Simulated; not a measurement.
# PbS (R3m): relaxation of cell and atoms with HF

Aim: the relaxation of cell and atoms of PbS with HF.

All numbers are computed with an electronic-structure code; they aren't measurements. Logs are shortened: lines on timing, memory, paths and dates and some standing lists are left out, and cuts for length are marked.

## 1. Starting point

It takes space group R3m (No. 160, trigonal). Conventional cell: a = 4.225 Å, b = 4.225 Å, c = 10.356 Å, α = 90.00°, β = 90.00°, γ = 120.00°. Pb (site symmetry 3m) has 6 S at 2.96 to 3.02 Å as nearest neighbours. Around S (site symmetry 3m) lie 6 Pb at 2.96 to 3.02 Å.

The cell is a database's computed one.

## 2. Relaxation of cell and atoms, HF

Input file input.yaml:

```yaml
crystal:
  lattice:
    - [2.1126617058, 1.2197458045, 3.4519162518]
    - [-2.1126617058, 1.2197458045, 3.4519162518]
    - [0.0, -2.4394916091, 3.4519162518]
  atoms:
    - { symbol: Pb, position: [0.98056578, 0.98056578, 0.98056578] }
    - { symbol: S, position: [0.47503555, 0.47503555, 0.47503555] }
hamiltonian:
  xc: hf
  pseudopotentials: { kind: paw }
kpoints:
  mp_grid: { grid: [4, 4, 4] }
scf:
  occupations: { method: fermi_dirac, width: 0.05 }
output:
  forces: true
  stress: true
  eigenvalues: true
relax:
  f_tol: 0.01
  max_steps: 40
  cell: { stress_tol: 0.05 }
```

Potentials or basis: built-in PAW.

On the command line:

```console
$ dft run input.yaml --threads 2 --pin off --max-ram 5632MiB --backend cpu --events-out ev --progress --plain --runs-dir out
```

Log:

```text
Warning: RAYON_NUM_THREADS=2 ignored (pool sized by the plan → 2); use --threads N
Engine: dft, x86_64-unknown-linux-gnu
Pseudopotentials: kind: paw
Pseudopotential: Pb, paw, valence charge 14, recommended cutoff 420 eV (normal), Pb.paw
Pseudopotential: S, paw, valence charge 6, recommended cutoff 420 eV (normal), S.paw
Functional definition: HF
  exchange = exact_x
  correlation = 0
Crystal: 2 atoms, lattice volume = 53.372 Å³
Basis set: ecut = 420 eV, 1037 PW (Γ)
Bands: 14, of which v1, the nominal top of the filled ones, is band 10 counted from 1 (9 counted from 0)
Symmetry: 6 space group operations
Space group: R3m (ITA 160), of the structure as read, at distance tolerance 3.8e-5 Å
k-points: 13 of 64 (time reversal used)
Non-local potential: Pb, projectors of the file, l = 0: 2, l = 1: 2, l = 2: 2, l = 3: 2
Non-local potential: S, projectors of the file, l = 0: 2, l = 1: 2, l = 2: 2
PAW form: soft (Blöchl's): semilocal exchange-correlation on the pseudo side does not see the compensation charge
PAW frozen core: Pb, regenerated for the run's functional, and the local potential with it (the file was generated under x = pbe(κ = 0.804, μ = 0.2195149727645171), c = pbe(β = 0.06672455060314922))
PAW frozen core: S, regenerated for the run's functional, and the local potential with it (the file was generated under x = pbe(κ = 0.804, μ = 0.2195149727645171), c = pbe(β = 0.06672455060314922))
PAW one-centre angular grid: Pb, 590 points (default); XC on 64 Gauss nodes
PAW one-centre angular grid: S, 110 points (default); XC on 64 Gauss nodes
Initial density: superposition of atomic densities (neutral atoms: chi_scale 0, normalization atom), corrected by the library's trained network
Initial wavefunctions: pseudopotential atomic-orbital guess
Functional: x = pbe(κ = 0.804, μ = 0.2195149727645171), c = none, warm-up for x = 0 pbe(κ = 0.804, μ = 0.2195149727645171) + 1 exact, c = none
SCF iter   1: F=—  HF=-12654.994454 eV  |F-HF|=—  |Δ(HF+E_count)|=         —  Δρ=6.30e-3  dr2=3.12e-2  ethr=1.77e-3  ⟨swp⟩=10.4  Hψ=833  notcnv=0
preconditioner: auto → none  [insulator: Δε(μ)=0.644 eV  Ē_g=15.415 eV  σ=0.050 eV  W_gap=1.00  n_scr=14 (ndim 8)  ℏωp=22.7 eV  f_vac=0.001  D(μ)=0.01/eV (n_scr^D=0)]
SCF iter   2: F=—  HF=-12654.987669 eV  |F-HF|=—  |Δ(HF+E_count)|=   6.79e-3  Δρ=2.18e-3  dr2=4.64e-3  ethr=1.56e-4  ⟨swp⟩=3.5  Hψ=391  notcnv=0  defer=8
iter 3 solved again at ethr=3.19e-7 eV; its pass at ethr=2.32e-5 eV (dr2=6.38e-5 eV) is discarded
SCF iter   3: F=—  HF=-12654.987123 eV  |F-HF|=—  |Δ(HF+E_count)|=   5.45e-4  Δρ=4.64e-4  dr2=6.57e-5  ethr=3.19e-7  ⟨swp⟩=3.9  Hψ=849  notcnv=0
SCF iter   4: F=—  HF=-12654.987147 eV  |F-HF|=—  |Δ(HF+E_count)|=   2.35e-5  Δρ=1.11e-4  dr2=4.70e-6  ethr=3.19e-7  ⟨swp⟩=2.5  Hψ=322  notcnv=0
SCF iter   5: F=—  HF=-12654.987150 eV  |F-HF|=—  |Δ(HF+E_count)|=   3.45e-6  Δρ=1.46e-5  dr2=8.34e-8  ethr=2.35e-8  ⟨swp⟩=4.0  Hψ=412  notcnv=0
SCF iter   6: F=—  HF=-12654.987150 eV  |F-HF|=—  |Δ(HF+E_count)|=   3.83e-8  Δρ=4.67e-6  dr2=1.02e-8  ethr=4.17e-10  ⟨swp⟩=4.2  Hψ=482  notcnv=0
SCF iter   7: F=—  HF=-12654.987150 eV  |F-HF|=—  |Δ(HF+E_count)|=   6.43e-9  Δρ=1.80e-6  dr2=1.54e-9  ethr=5.12e-11  ⟨swp⟩=3.2  Hψ=416  notcnv=0
SCF iter   8: F=—  HF=-12654.987150 eV  |F-HF|=—  |Δ(HF+E_count)|=  4.09e-10  Δρ=2.83e-7  dr2=2.12e-11  ethr=7.69e-12  ⟨swp⟩=3.4  Hψ=397  notcnv=0
SCF iter   9: F=-12654.987150 eV  HF=-12654.987150 eV  |F-HF|=7.28e-12  |Δ(HF+E_count)|=  1.64e-11  Δρ=1.20e-7  dr2=8.48e-12  ethr=1.00e-12  ⟨swp⟩=4.2  Hψ=374  notcnv=0
SCF 1 converged in 9 iterations: F = -12654.987150 eV  dr2 = 8.48e-12
Initial density: handed on by an earlier stage of this run
Initial wavefunctions: those handed on with the density
Functional: x = 0 pbe(κ = 0.804, μ = 0.2195149727645171) + 1 exact, c = none
Frozen-core exchange: fock
iter 1 solved again at ethr=4.23e-4 eV; its pass at ethr=1.00e-1 eV (dr2=8.45e-2 eV) is discarded
SCF iter   1: F=—  HF=-12660.355760 eV  |F-HF|=—  |Δ(HF+E_count)|=         —  Δρ=1.55e-2  dr2=9.70e-2  ethr=4.23e-4  ⟨swp⟩=4.9  Hψ=1040  notcnv=0
preconditioner: auto → none  [insulator: Δε(μ)=4.757 eV  Ē_g=15.568 eV  σ=0.050 eV  W_gap=1.00  n_scr=14 (ndim 8)  ℏωp=14.4 eV  f_vac=0.005  D(μ)=0.00/eV (n_scr^D=0)]
SCF iter   2: F=—  HF=-12660.304283 eV  |F-HF|=—  |Δ(HF+E_count)|=   5.15e-2  Δρ=5.29e-3  dr2=1.09e-1  ethr=4.23e-4  ⟨swp⟩=3.0  Hψ=407  notcnv=0
SCF iter   3: F=—  HF=-12660.297731 eV  |F-HF|=—  |Δ(HF+E_count)|=   6.55e-3  Δρ=5.02e-4  dr2=9.30e-2  ethr=4.94e-5  ⟨swp⟩=3.4  Hψ=493  notcnv=0
SCF iter   4: F=—  HF=-12660.507156 eV  |F-HF|=—  |Δ(HF+E_count)|=   2.09e-1  Δρ=3.50e-3  dr2=4.96e-2  ethr=5.97e-7  ⟨swp⟩=5.0  Hψ=733  notcnv=0
SCF iter   5: F=—  HF=-12660.552899 eV  |F-HF|=—  |Δ(HF+E_count)|=   4.57e-2  Δρ=1.41e-3  dr2=1.68e-2  ethr=5.97e-7  ⟨swp⟩=4.6  Hψ=685  notcnv=0
[... 699 lines left out ...]
SCF iter   5: F=—  HF=-12660.754729 eV  |F-HF|=—  |Δ(HF+E_count)|=   4.92e-3  Δρ=6.75e-4  dr2=4.90e-4  ethr=8.87e-8  ⟨swp⟩=5.0  Hψ=685  notcnv=0
SCF iter   6: F=—  HF=-12660.754448 eV  |F-HF|=—  |Δ(HF+E_count)|=   2.80e-4  Δρ=5.00e-5  dr2=1.37e-4  ethr=8.87e-8  ⟨swp⟩=4.8  Hψ=582  notcnv=0
Mixer restart at iter 6: flushing history
SCF iter   7: F=—  HF=-12660.754942 eV  |F-HF|=—  |Δ(HF+E_count)|=   4.93e-4  Δρ=1.92e-4  dr2=7.64e-5  ethr=4.84e-9  ⟨swp⟩=5.0  Hψ=702  notcnv=0
SCF iter   8: F=-12660.754994 eV  HF=-12660.755010 eV  |F-HF|=1.61e-5  |Δ(HF+E_count)|=   6.80e-5  Δρ=1.32e-4  dr2=2.56e-5  ethr=4.84e-9  ⟨swp⟩=5.0  Hψ=614  notcnv=0
SCF 70 stopped early in 8 iterations: F = -12660.754994 eV  dr2 = 2.56e-5
  Residual-converged pass: ⟨swp⟩=3.0  Hψ=350  notcnv=0  max |occ|·‖R‖ = 6.4e-6 eV (tolerance 6.7e-6 eV)  dr2=2.56e-5  dr2_onsite=1.67e-6  max |Δocc| = 0.0e0
hybrid outer 1: dexx = +1.105e-1 eV, tail = 2.76e-3 eV
[... 103 lines left out ...]
hybrid outer 1: dexx = +2.014e-6 eV, tail = 8.29e-8 eV
Frozen-core exchange: fock
SCF iter   1: F=—  HF=-12660.760471 eV  |F-HF|=—  |Δ(HF+E_count)|=         —  Δρ=1.09e-6  dr2=2.81e-10  ethr=2.07e-9  ⟨swp⟩=9.5  Hψ=600  notcnv=0
preconditioner: auto → none  [insulator: Δε(μ)=6.517 eV  Ē_g=15.045 eV  σ=0.050 eV  W_gap=1.00  n_scr=14 (ndim 8)  ℏωp=13.1 eV  f_vac=0.028  D(μ)=0.00/eV (n_scr^D=0)]
SCF iter   2: F=-12660.760471 eV  HF=-12660.760471 eV  |F-HF|=5.28e-11  |Δ(HF+E_count)|=  5.37e-10  Δρ=6.23e-7  dr2=7.01e-11  ethr=1.00e-12  ⟨swp⟩=4.2  Hψ=525  notcnv=0
SCF 81 stopped early in 2 iterations: F = -12660.760471 eV  dr2 = 7.01e-11
  Residual-converged pass: ⟨swp⟩=2.9  Hψ=349  notcnv=0  max |occ|·‖R‖ = 1.9e-7 eV (tolerance 2.0e-7 eV)  dr2=7.01e-11  dr2_onsite=9.93e-12  max |Δocc| = 0.0e0
hybrid outer 2: dexx = +1.300e-9 eV, tail = 2.43e-10 eV, Δε = 3.83e-5 eV (about 3.78e-6 eV left of the loop's levels), ΔF = 7.27e-4 eV/Å (tail 1.36e-3)
Frozen-core exchange: fock
SCF iter   1: F=—  HF=-12660.760471 eV  |F-HF|=—  |Δ(HF+E_count)|=         —  Δρ=1.32e-7  dr2=5.59e-12  ethr=6.08e-12  ⟨swp⟩=9.5  Hψ=584  notcnv=0
preconditioner: auto → none  [insulator: Δε(μ)=6.517 eV  Ē_g=15.042 eV  σ=0.050 eV  W_gap=1.00  n_scr=14 (ndim 8)  ℏωp=13.1 eV  f_vac=0.028  D(μ)=0.00/eV (n_scr^D=0)]
SCF iter   2: F=-12660.760471 eV  HF=-12660.760471 eV  |F-HF|=1.82e-12  |Δ(HF+E_count)|=  3.64e-12  Δρ=6.97e-8  dr2=1.77e-12  ethr=1.00e-12  ⟨swp⟩=2.8  Hψ=324  notcnv=0
SCF 82 converged in 2 iterations: F = -12660.760471 eV  dr2 = 1.77e-12
  Residual-converged pass: ⟨swp⟩=4.0  Hψ=522  notcnv=0  max |occ|·‖R‖ = 8.8e-9 eV (tolerance 1.0e-8 eV)  dr2=2.06e-12  dr2_onsite=2.75e-13  max |Δocc| = 0.0e0
hybrid outer 3: dexx = +9.265e-12 eV, tail = 4.43e-12 eV, Δε = 5.52e-6 eV (about 1.44e-6 eV left of the loop's levels), ΔF = 5.24e-5 eV/Å (tail 9.80e-5)
relax step  15: F+E_penalty+E_count = -12660.76047111 eV  Δ(F+E_penalty+E_count) = -2.095e-4 eV  max|allowed force component| = 1.655e-3 eV/Å  Δτ_max = 0.0000 Å  P = -0.000 GPa  Ω = 64.143 Å³  stress off target by 1.14e-2 GPa  SCF on the basis re-selected at this cell (its energy is not comparable with the rows above)  (12 SCF iters)
basis re-selected at this cell: Δ(F+E_penalty+E_count) = -2.095e-4 eV, ΔP = -0.000 GPa vs the last step (what re-selecting the basis moved, of the pressure what is left beyond the Pulay correction that the steps carried, after the strain that the cell walked since its last selection, with what the two solves' SCF thresholds leave and, on support functions, any second-order correction that the steps lacked; it is no measure of the basis error at this ecutwfc). This SCF's stress stands 1.14e-2 GPa from its target on what of the cell is left free (relax.cell.stress_tol is 5.00e-2 GPa) and its largest allowed force component is 1.65e-3 eV/Å (relax.f_tol is 1.00e-2 eV/Å): within both
hybrid SCF converged: 3 outer / 12 inner (+0 warm-up), last move |dexx| = 9.27e-12 eV, tail = 4.43e-12 eV
Stability not checked: this state was not tested for a lower state beside it, because the functional holds exact exchange (a hybrid, or Hartree-Fock), whose exchange loop this test does not read (fock_operator; see scf.lower_state_search)
Free energy (F): -12660.760471 eV
Frozen-core exchange: fock
Harris-Foulkes:  -12660.760471 eV  (|F-HF|=1.82e-12)
Internal energy: -12660.760471 eV  (E = F + TS)
E sigma→0 (E₀):  -12660.760471 eV
Fermi energy:    6.887916 eV
--- Per-component energies (eV) ---
  E_band       = -226.528807
  E_kinetic    = 389.538150
  E_local      = -1408.802930  (includes V_loc(G=0)·N_el)
  E_nonlocal   = 372.944831
  E_hartree    = 552.237366
  E_xc         = 0.000000
  E_vxc        = 0.000000  (∫ρ·V_xc dr)
  E_exx        = -203.446871  (= α·E_x^exact, valence–valence)
  E_paw        = -10972.545208  (= ΣΔE_a)
  E_vpaw       = -277.789935  (= ΣTr[D̂ρ^β])
  E_aug_tail   = 0.000055  (compensation charges beyond the density's cutoff)
  E_ewald      = -1391.949720
  E_core_change = 1.263855  (= ΣΔE_core)
  E_smearing   = -0.000000  (= −TS)
  E_closure    = -0.000001  (closes the sum)
  Σ components = -12660.760471   (vs F -12660.760471, Δ=-1.82e-12)
--- Forces (eV/Å), atoms counted from 1 ---
  atom   1  Pb    -0.00000000     0.00000000    -0.00165800
  atom   2  S     -0.00000000    -0.00000000     0.00165120
  max |Σ_I F_I| component: 6.80e-6 eV/Å
--- Stress (GPa, compression-positive) ---
       -0.006282       0.000000      -0.000000
        0.000000      -0.006282      -0.000000
       -0.000000      -0.000000       0.011440
  P = ⅓ Tr σ = -0.0004 GPa (-0.004 kbar)
--- Band table (eV; the first three rows and the last of 13) ---
  k-point 0: bands = ["-19.4179", "-19.4179", "-19.3662", "-19.3432", "-19.3432", "-14.2814", "-3.6946", "1.2104", "1.3045", "1.3045", "13.0096", "14.6584", "14.6584", "18.0200"]
  k-point 1: bands = ["-19.4547", "-19.4104", "-19.3500", "-19.3458", "-19.3387", "-13.7591", "-5.1694", "0.8006", "1.0728", "2.5604", "11.6029", "13.3219", "13.7694", "16.7496"]
  k-point 2: bands = ["-19.4881", "-19.4088", "-19.3541", "-19.3307", "-19.3280", "-13.0888", "-6.5887", "0.7159", "0.8577", "3.4067", "10.1731", "12.2087", "12.9705", "18.2667"]
  k-point 12: bands = ["-19.4286", "-19.4286", "-19.3651", "-19.3352", "-19.3352", "-13.7110", "-6.1441", "1.4554", "1.4554", "3.6562", "10.6521", "12.7664", "12.7664", "18.0893"]
--- Relaxed structure (13 steps of the walk, 12 accepted, 2 SCFs on fresh bases) ---
  F+E_penalty+E_count = -12660.76047111 eV   max|allowed force component| = 1.655e-3 eV/Å   (the final SCF, on the basis selected at the relaxed cell)
  cell:  # Å, volume = 64.1427 Å³
    - [2.145413435641511, 1.2386550245712429, 4.022857973949277]
    - [-2.145413435641511, 1.2386550245712429, 4.022857973949277]
    - [-1.0096415733902104e-33, -2.4773100492007556, 4.022857973931336]
  atoms:
    - { symbol: Pb, position: [1.0045180901226662, 1.0045180901226662, 1.0045180901226662] }
    - { symbol: S, position: [0.45108323987733395, 0.45108323987733395, 0.45108323987733395] }
```

Run time: 5 min. Hardware: 2 threads of AMD EPYC 7R32 (Zen 2), shared host; peak memory 0.98 GiB.

Results:

```yaml
Free_energy: -12660.7605 eV
Relaxed_volume: 32.07 Å³/atom
Relaxed_cell: a = 4.724 Å, b = 4.724 Å, c = 4.724 Å, α = 54.02°, β = 54.02°, γ = 54.02°
Space_group_after_relaxing_to_0.05_Å: R3m (No. 160)
Energy_gained_by_relaxing: 92.9 meV/atom
Ionic_steps: 14
Pressure_after_relaxing: 0.0 GPa
Band_gap_on_the_k_mesh: 6.52 eV, indirect (least direct gap 6.77 eV)
```

Step by step:
```tsv
step	energy change (eV)	largest force (eV/Å)	volume (Å³)
1	0.0000	0.0206	53.37
2	-0.0937	0.0968	61.49
3	-0.1074	0.0932	59.65
4	-0.1103	0.1084	59.15
5	-0.1198	0.0789	57.54
6	-0.1523	0.0824	59.47
7	-0.1742	0.0818	61.88
8	-0.1787	0.0306	63.04
9	-0.1791	0.0005	63.48
10	-0.1791	0.0011	63.59
11	-0.1854	0.0001	63.59
12	-0.1857	0.0020	63.98
13	-0.1857	0.0019	64.14
14	-0.1859	0.0017	64.14
```

Final structure:
```cif
data_structure
_symmetry_space_group_name_H-M 'P 1'
_symmetry_Int_Tables_number 1
_cell_length_a 4.7245
_cell_length_b 4.7245
_cell_length_c 4.7245
_cell_angle_alpha 54.015
_cell_angle_beta 54.015
_cell_angle_gamma 54.015
_cell_volume 64.14
loop_
_atom_site_label
_atom_site_type_symbol
_atom_site_fract_x
_atom_site_fract_y
_atom_site_fract_z
_atom_site_occupancy
Pb1 Pb 0.00452 0.00452 0.00452 1
S1 S 0.45108 0.45108 0.45108 1
```

Levels at points of the mesh, in eV from the valence-band top:
```tsv
k point	band 8	band 9	band 10	band 11	band 12	band 13
(0.00, 0.00, 0.00)	-2.45	-2.35	-2.35	9.35	11.00	11.00
(0.00, 0.00, -0.50)	-2.94	-2.80	-0.25	6.52	8.55	9.31
(0.00, -0.50, -0.50)	-4.90	-3.59	-3.25	9.01	11.72	12.18
(-0.50, -0.50, -0.50)	-2.20	-2.20	0.00	7.00	9.11	9.11
```

Caveat: the k mesh is coarse (spacing up to 0.46 Å⁻¹), so the values aren't converged, least of all with exact exchange; the volume moved by over 15 %; the plane-wave basis is chosen anew once the cell has moved, so the energies of steps on either side of that aren't comparable; spin-orbit coupling is left out, which as a rule narrows the gap of such compounds by several tenths of an eV; the PAW data sets come from PBE, with cores solved anew for the run's functional, which leaves a small shift of forces and pressure. A k mesh can miss the band edges.
